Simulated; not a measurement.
# GaAs (P6_3mc): settings compared

Aim: see how the results for GaAs move with the level of theory and the settings. Levels: LDA, r2SCAN. Tasks: band structure.

Program: an electronic-structure code. These are calculated values, not measurements. Logs are shortened: lines on timing, memory, paths and dates and some standing lists are left out, and cuts for length are marked.

## 1. The crystal as given

Symmetry: P6_3mc, No. 186, hexagonal system. Conventional cell: a = 3.994 Å, b = 3.994 Å, c = 6.586 Å, α = 90.00°, β = 90.00°, γ = 120.00°. As (site symmetry 3m) has 4 Ga at 2.45 to 2.46 Å as nearest neighbours. Ga (site symmetry 3m) is surrounded by 4 As at 2.45 to 2.46 Å.

Measurements of this composition are mostly on another form, of space group No. 216.

## 2. Band structure, LDA

input.yaml

```yaml
crystal:
  lattice:
    - [3.9935904432, 0.0, 0.0]
    - [-1.9967952216, 3.4585507761, 0.0]
    - [0.0, 0.0, 6.58610919]
  atoms:
    - { symbol: As, position: [0.6666666667, 0.3333333333, 0.8740159] }
    - { symbol: As, position: [0.3333333333, 0.6666666667, 0.3740159] }
    - { symbol: Ga, position: [0.6666666667, 0.3333333333, 0.4999841] }
    - { symbol: Ga, position: [0.3333333333, 0.6666666667, 0.9999841] }
hamiltonian:
  xc: lda
  pseudopotentials: { kind: paw }
kpoints:
  mp_grid: { grid: [8, 8, 4] }
  band_path:
    path:
      - [[0.0, 0.0, 0.0], [0.5, 0.0, 0.0], [0.3333333333, 0.3333333333, 0.0], [0.0, 0.0, 0.0], [0.0, 0.0, 0.5], [0.5, 0.0, 0.5], [0.3333333333, 0.3333333333, 0.5], [0.0, 0.0, 0.5]]
      - [[0.5, 0.0, 0.5], [0.5, 0.0, 0.0]]
      - [[0.3333333333, 0.3333333333, 0.0], [0.3333333333, 0.3333333333, 0.5]]
    npoints: 14
scf:
  occupations: { method: fermi_dirac, width: 0.05 }
  n_extra_bands: 10
output:
  forces: true
  stress: true
  eigenvalues: true
  fatbands: true
```

Potentials or basis: built-in PAW.

On the command line:

```
$ dft run input.yaml --threads 2 --pin off --max-ram 5632MiB --backend cpu --events-out ev --progress --plain --runs-dir out
```

The program printed:

```text
Warning: RAYON_NUM_THREADS=2 ignored (pool sized by the plan → 2); use --threads N
scf.n_extra_bands = 10 over 28 filled bands (N_el = 56.0): the run solves 38 bands
Engine: dft, x86_64-unknown-linux-gnu
Pseudopotentials: kind: paw
Pseudopotential: As, paw, valence charge 15, recommended cutoff 420 eV (normal), As.paw
Pseudopotential: Ga, paw, valence charge 13, recommended cutoff 420 eV (normal), Ga.paw
Functional definition: SPW92
  exchange = slater_x
  correlation = pw_c
Crystal: 4 atoms, lattice volume = 90.968 Å³
Basis set: ecut = 420 eV, 1763 PW (Γ)
Bands: 38, of which v1, the nominal top of the filled ones, is band 28 counted from 1 (27 counted from 0)
Symmetry: 12 space group operations
Space group: P63mc (ITA 186), of the structure as read, at distance tolerance 4.5e-5 Å
k-points: 30 of 256 (time reversal used)
Non-local potential: As, projectors of the file, l = 0: 2, l = 1: 2, l = 2: 3, l = 3: 1
Non-local potential: Ga, projectors of the file, l = 0: 2, l = 1: 2, l = 2: 3, l = 3: 1
PAW form: soft (Blöchl's): semilocal exchange-correlation on the pseudo side does not see the compensation charge
PAW frozen core: As, regenerated for the run's functional, and the local potential with it (the file was generated under x = pbe(κ = 0.804, μ = 0.2195149727645171), c = pbe(β = 0.06672455060314922))
PAW frozen core: Ga, regenerated for the run's functional, and the local potential with it (the file was generated under x = pbe(κ = 0.804, μ = 0.2195149727645171), c = pbe(β = 0.06672455060314922))
PAW one-centre angular grid: As, 590 points (default); XC on 64 Gauss nodes
PAW one-centre angular grid: Ga, 590 points (default); XC on 64 Gauss nodes
Initial density: superposition of atomic densities (neutral atoms: chi_scale 0, normalization atom), corrected by the library's trained network
Initial wavefunctions: pseudopotential atomic-orbital guess
Functional: x = slater, c = lda
SCF iter   1: F=—  HF=-16962.527817 eV  |F-HF|=—  |Δ(HF+E_count)|=         —  Δρ=4.79e-3  dr2=1.38e-2  ethr=1.77e-3  ⟨swp⟩=5.7  Hψ=4495  notcnv=0  defer=4
preconditioner: auto → Resta (q_TF=auto, 2.516 Å⁻¹)  ε∞=3.1  [insulator: Δε(μ)=0.216 eV  Ē_g=16.292 eV  σ=0.050 eV  W_gap=0.78  n_scr=22 (ndim 8)  ℏωp=23.4 eV  f_vac=0.083  D(μ)=0.04/eV (n_scr^D=0)  ε∞_Penn≈3.1]
SCF iter   2: F=—  HF=-16962.521711 eV  |F-HF|=—  |Δ(HF+E_count)|=   6.11e-3  Δρ=2.76e-3  dr2=3.26e-3  ethr=2.46e-5  ⟨swp⟩=2.1  Hψ=2208  notcnv=0  defer=50
SCF iter   3: F=—  HF=-16962.521421 eV  |F-HF|=—  |Δ(HF+E_count)|=   2.90e-4  Δρ=6.53e-4  dr2=3.44e-4  ethr=5.81e-6  ⟨swp⟩=2.0  Hψ=1342  notcnv=0  defer=50
SCF iter   4: F=—  HF=-16962.521198 eV  |F-HF|=—  |Δ(HF+E_count)|=   2.24e-4  Δρ=2.52e-4  dr2=4.52e-5  ethr=6.15e-7  ⟨swp⟩=2.0  Hψ=1583  notcnv=0  defer=50
SCF iter   5: F=—  HF=-16962.521200 eV  |F-HF|=—  |Δ(HF+E_count)|=   2.00e-6  Δρ=6.79e-5  dr2=5.54e-6  ethr=8.08e-8  ⟨swp⟩=2.0  Hψ=1342  notcnv=0  defer=50
SCF iter   6: F=—  HF=-16962.521201 eV  |F-HF|=—  |Δ(HF+E_count)|=   1.40e-6  Δρ=1.69e-5  dr2=1.83e-7  ethr=9.89e-9  ⟨swp⟩=3.0  Hψ=1882  notcnv=0  defer=50
SCF iter   7: F=-16962.521201 eV  HF=-16962.521201 eV  |F-HF|=9.16e-8  |Δ(HF+E_count)|=   1.68e-8  Δρ=7.23e-6  dr2=3.46e-8  ethr=1.79e-10  ⟨swp⟩=8.5  Hψ=5195  notcnv=0
SCF 1 converged in 7 iterations: F = -16962.521201 eV  dr2 = 3.46e-8
NSCF: frozen V_eff on 129 k-points
SCF converged after 7 iterations
Free energy (F): -16962.521201 eV
Harris-Foulkes:  -16962.521201 eV  (|F-HF|=9.16e-8)
Internal energy: -16962.520862 eV  (E = F + TS)
E sigma→0 (E₀):  -16962.521032 eV
Entropy (-TS):   -0.000339 eV (-0.085 meV/atom)
Fermi energy:    8.017204 eV
--- Per-component energies (eV) ---
  E_band       = -651.974773
  E_kinetic    = 440.057896
  E_local      = -7888.062113  (includes V_loc(G=0)·N_el)
  E_nonlocal   = -477.022913
  E_hartree    = 3962.365458
  E_xc         = -295.555177
  E_vxc        = -276.422409  (∫ρ·V_xc dr)
  E_paw        = -7333.764475  (= ΣΔE_a)
  E_vpaw       = -375.276492  (= ΣTr[D̂ρ^β])
  E_aug_tail   = -0.000259  (compensation charges beyond the density's cutoff)
  E_ewald      = -5378.146699
  E_core_change = 7.607420  (= ΣΔE_core)
  E_smearing   = -0.000339  (= −TS)
  E_closure    = -0.000000  (closes the sum)
  Σ components = -16962.521201   (vs F -16962.521201, Δ=0.00e0)
--- Forces (eV/Å), atoms counted from 1 ---
  atom   1  As     0.00000000     0.00000000    -0.00032016
  atom   2  As     0.00000000    -0.00000000    -0.00032016
  atom   3  Ga     0.00000000     0.00000000     0.00032087
  atom   4  Ga    -0.00000000    -0.00000000     0.00032087
  max |Σ_I F_I| component: 1.42e-6 eV/Å
--- Stress (GPa, compression-positive) ---
       -2.329793      -0.000000      -0.000000
        0.000000      -2.329793       0.000000
        0.000000       0.000000      -2.425137
  P = ⅓ Tr σ = -2.3616 GPa (-23.616 kbar)
--- Band table (eV; the first three rows and the last of 30) ---
  k-point 0: bands = ["-27.5034", "-27.5032", "-27.5004", "-27.5004", "-27.5000", "-27.5000", "-27.4914", "-27.4914", "-27.4908", "-27.4908", "-7.1908", "-7.1145", "-7.1112", "-7.1112", "-7.0988", "-7.0988", "-7.0443", "-7.0443", "-7.0323", "-7.0323", "-4.9639", "-3.2446", "1.1170", "6.6283", "6.6283", "7.6870", "7.8757", "7.8757", "8.1170", "8.4332", "11.3101", "11.3101", "11.6709", "13.2237", "13.2237", "14.8946", "15.9244", "15.9244"]
  k-point 1: bands = ["-27.5034", "-27.5032", "-27.5003", "-27.5003", "-27.5000", "-27.5000", "-27.4913", "-27.4913", "-27.4909", "-27.4909", "-7.1804", "-7.1267", "-7.1098", "-7.1098", "-7.1010", "-7.1010", "-7.0422", "-7.0422", "-7.0337", "-7.0337", "-4.7861", "-3.6220", "1.8477", "5.6687", "6.7735", "6.7735", "7.6397", "7.6397", "8.6287", "9.4692", "11.5462", "11.5462", "11.7715", "12.8400", "12.8400", "15.3422", "15.5937", "16.4925"]
  k-point 2: bands = ["-27.5033", "-27.5033", "-27.5002", "-27.5002", "-27.5002", "-27.5002", "-27.4911", "-27.4911", "-27.4911", "-27.4911", "-7.1544", "-7.1544", "-7.1057", "-7.1057", "-7.1057", "-7.1057", "-7.0376", "-7.0376", "-7.0376", "-7.0376", "-4.2883", "-4.2883", "3.5470", "3.5470", "7.1646", "7.1646", "7.1646", "7.1646", "9.1622", "9.1622", "12.1303", "12.1303", "12.1303", "12.1303", "13.5134", "13.5134", "16.2020", "16.2020"]
  k-point 29: bands = ["-27.5026", "-27.5026", "-27.5001", "-27.5001", "-27.4998", "-27.4998", "-27.4909", "-27.4909", "-27.4906", "-27.4906", "-7.2043", "-7.2043", "-7.0846", "-7.0846", "-7.0830", "-7.0830", "-7.0436", "-7.0436", "-7.0378", "-7.0378", "-2.6929", "-2.6929", "1.1101", "1.1101", "4.1703", "4.1703", "6.0828", "6.0828", "9.7996", "9.7996", "12.5592", "12.5592", "13.2851", "13.2851", "15.5247", "15.5247", "16.5862", "16.5862"]
```

Wall time 27 s (2 threads of AMD EPYC 7R43 (Zen 3), shared host); peak memory 0.53 GiB.

Results:

```
Free energy             : -16962.5212 eV
Pressure                : -2.4 GPa
Band gap on the k mesh  : 0.24 eV, direct
Band gap along the path : 0.24 eV, direct
```

Levels at the corners of the path, in eV from the valence-band top:
| point | band 26 | band 27 | band 28 | band 29 | band 30 | band 31 |
| --- | --- | --- | --- | --- | --- | --- |
| Γ | -0.19 | 0.00 | 0.00 | 0.24 | 0.56 | 3.43 |
| M | -2.72 | -2.44 | -1.22 | 1.21 | 2.16 | 3.70 |
| K | -3.08 | -3.08 | -2.84 | 2.12 | 4.61 | 4.61 |
| Γ | -0.19 | 0.00 | 0.00 | 0.24 | 0.56 | 3.43 |
| A | -0.71 | -0.71 | -0.71 | 1.29 | 1.29 | 4.25 |
| L | -2.22 | -2.10 | -2.10 | 1.15 | 1.15 | 2.85 |
| H | -3.87 | -1.75 | -1.75 | 1.94 | 1.94 | 4.63 |
| A | -0.71 | -0.71 | -0.71 | 1.29 | 1.29 | 4.25 |
| L | -2.22 | -2.10 | -2.10 | 1.15 | 1.15 | 2.85 |
| M | -2.72 | -2.44 | -1.22 | 1.21 | 2.16 | 3.70 |
| K | -3.08 | -3.08 | -2.84 | 2.12 | 4.61 | 4.61 |
| H | -3.87 | -1.75 | -1.75 | 1.94 | 1.94 | 4.63 |

Caveat: the PAW data sets come from PBE, with cores solved anew for the run's functional, which leaves a small shift of forces and pressure. A hybrid or GW would open this gap; LDA tends to underestimate it.

## 3. Band structure, r2SCAN

Edit input.yaml of step 2 so:

```diff
@@ -11,3 +11,3 @@
 hamiltonian:
-  xc: lda
+  xc: r2scan
   pseudopotentials: { kind: paw }
@@ -29 +29,5 @@
   fatbands: true
+  write_density: true
+  write_potential: true
+  elf: true
+  volumetric_format: npy
```

Potentials or basis: built-in PAW.

On the command line:

```
$ dft run input.yaml --threads 2 --pin off --max-ram 5632MiB --backend cpu --events-out ev --progress --plain --runs-dir out
```

The program printed:

```text
Warning: RAYON_NUM_THREADS=2 ignored (pool sized by the plan → 2); use --threads N
scf.n_extra_bands = 10 over 28 filled bands (N_el = 56.0): the run solves 38 bands
Engine: dft, x86_64-unknown-linux-gnu
Pseudopotentials: kind: paw
Pseudopotential: As, paw, valence charge 15, recommended cutoff 500 eV (meta_gga), As.paw
Pseudopotential: Ga, paw, valence charge 13, recommended cutoff 500 eV (meta_gga), Ga.paw
Functional definition: r2SCAN
  parameter k0 = 0.174
  parameter k1 = 0.065
  parameter a1 = 4.9479
  exchange = r2scan_x(k0 = k0, k1 = k1, a1 = a1)
  correlation = r2scan_c
Crystal: 4 atoms, lattice volume = 90.968 Å³
Basis set: ecut = 500 eV, 2311 PW (Γ), exchange–correlation on 120×120×200 points (64 copies of the dense FFT grid, shifted against one another)
Bands: 38, of which v1, the nominal top of the filled ones, is band 28 counted from 1 (27 counted from 0)
[... 42 lines left out ...]
  E_aug_tail   = -0.000083  (compensation charges beyond the density's cutoff)
  E_vtau       = 15.009388  (kinetic-family band-sum trace: ∫τ·v_τ [+ j·A + Jᵃ·Aᵃ] dr)
  E_ewald      = -5378.146699
  E_core_change = -4.220955  (= ΣΔE_core)
  E_smearing   = -0.000001  (= −TS)
  E_closure    = 0.000000  (closes the sum)
  Σ components = -17311.465542   (vs F -17311.465542, Δ=0.00e0)
--- Forces (eV/Å), atoms counted from 1 ---
  atom   1  As    -0.00000000     0.00000000    -0.01101104
  atom   2  As     0.00000000    -0.00000000    -0.01101104
  atom   3  Ga     0.00000000     0.00000000     0.01100738
  atom   4  Ga    -0.00000000    -0.00000000     0.01100738
  max |Σ_I F_I| component: 7.32e-6 eV/Å
--- Stress (GPa, compression-positive) ---
        0.031704       0.000000      -0.000000
        0.000000       0.031704       0.000000
        0.000000       0.000000      -0.031845
  P = ⅓ Tr σ = 0.0105 GPa (0.105 kbar)
--- Band table (eV; the first three rows and the last of 30) ---
  k-point 0: bands = ["-27.9301", "-27.9298", "-27.9270", "-27.9270", "-27.9265", "-27.9265", "-27.9157", "-27.9157", "-27.9150", "-27.9150", "-7.4653", "-7.3788", "-7.3754", "-7.3754", "-7.3614", "-7.3614", "-7.2982", "-7.2982", "-7.2857", "-7.2857", "-5.3201", "-3.5060", "1.0628", "6.6541", "6.6541", "7.7599", "7.9453", "7.9453", "8.9150", "9.0281", "11.7375", "11.7375", "12.1187", "13.7222", "13.7222", "15.7891", "16.4734", "16.4734"]
  k-point 1: bands = ["-27.9301", "-27.9299", "-27.9270", "-27.9270", "-27.9266", "-27.9266", "-27.9156", "-27.9156", "-27.9151", "-27.9151", "-7.4539", "-7.3932", "-7.3737", "-7.3737", "-7.3638", "-7.3638", "-7.2960", "-7.2960", "-7.2873", "-7.2873", "-5.1317", "-3.9037", "1.8334", "5.8638", "6.8053", "6.8053", "7.7030", "7.7030", "9.2277", "10.1179", "11.9802", "11.9802", "12.2979", "13.3232", "13.3232", "16.2028", "16.4333", "17.0690"]
  k-point 2: bands = ["-27.9300", "-27.9300", "-27.9268", "-27.9268", "-27.9268", "-27.9268", "-27.9154", "-27.9154", "-27.9154", "-27.9154", "-7.4250", "-7.4250", "-7.3691", "-7.3691", "-7.3691", "-7.3691", "-7.2914", "-7.2914", "-7.2914", "-7.2914", "-4.6059", "-4.6059", "3.6267", "3.6267", "7.2118", "7.2118", "7.2118", "7.2118", "9.7744", "9.7744", "12.5852", "12.5852", "12.5852", "12.5852", "14.2388", "14.2388", "17.0726", "17.0726"]
  k-point 29: bands = ["-27.9292", "-27.9292", "-27.9266", "-27.9266", "-27.9263", "-27.9263", "-27.9152", "-27.9152", "-27.9148", "-27.9148", "-7.4800", "-7.4800", "-7.3454", "-7.3454", "-7.3438", "-7.3438", "-7.2977", "-7.2977", "-7.2914", "-7.2914", "-2.9258", "-2.9258", "1.0749", "1.0749", "4.1611", "4.1611", "6.0888", "6.0888", "10.3350", "10.3350", "13.0891", "13.0891", "13.8803", "13.8803", "16.2674", "16.2674", "17.3139", "17.3139"]
```

Run time: 49 s. Hardware: 2 threads of AMD EPYC 7R43 (Zen 3), shared host; peak memory 0.74 GiB.

What came out:

| Item | Value |
| --- | --- |
| Free energy | -17311.4655 eV |
| Pressure | 0.0 GPa |
| Largest force | 0.011 eV/Å |
| Band gap on the k mesh | 0.97 eV, direct |
| Band gap along the path | 0.97 eV, direct |

Forces on the atoms (eV/Å):
```
As   0.000  0.000 -0.011
As   0.000  0.000 -0.011
Ga   0.000  0.000  0.011
Ga   0.000  0.000  0.011
```

Levels at the corners of the path, in eV from the valence-band top:
| point | band 25 | band 26 | band 27 | band 28 | band 29 | band 30 | band 31 | band 32 |
| --- | --- | --- | --- | --- | --- | --- | --- | --- |
| Γ | -1.29 | -0.19 | 0.00 | 0.00 | 0.97 | 1.08 | 3.79 | 3.79 |
| M | -4.23 | -2.82 | -2.47 | -1.27 | 1.61 | 2.69 | 4.09 | 4.91 |
| K | -4.67 | -3.14 | -3.14 | -2.91 | 2.48 | 5.13 | 5.13 | 6.84 |
| Γ | -1.29 | -0.19 | 0.00 | 0.00 | 0.97 | 1.08 | 3.79 | 3.79 |
| A | -0.73 | -0.73 | -0.73 | -0.73 | 1.83 | 1.83 | 4.64 | 4.64 |
| L | -2.27 | -2.27 | -2.17 | -2.17 | 1.59 | 1.59 | 3.27 | 3.27 |
| H | -3.96 | -3.96 | -1.82 | -1.82 | 2.41 | 2.41 | 5.08 | 5.08 |
| A | -0.73 | -0.73 | -0.73 | -0.73 | 1.83 | 1.83 | 4.64 | 4.64 |
| L | -2.27 | -2.27 | -2.17 | -2.17 | 1.59 | 1.59 | 3.27 | 3.27 |
| M | -4.23 | -2.82 | -2.47 | -1.27 | 1.61 | 2.69 | 4.09 | 4.91 |
| K | -4.67 | -3.14 | -3.14 | -2.91 | 2.48 | 5.13 | 5.13 | 6.84 |
| H | -3.96 | -3.96 | -1.82 | -1.82 | 2.41 | 2.41 | 5.08 | 5.08 |

Caveat: the PAW data sets come from PBE, with cores solved anew for the run's functional, which leaves a small shift of forces and pressure.
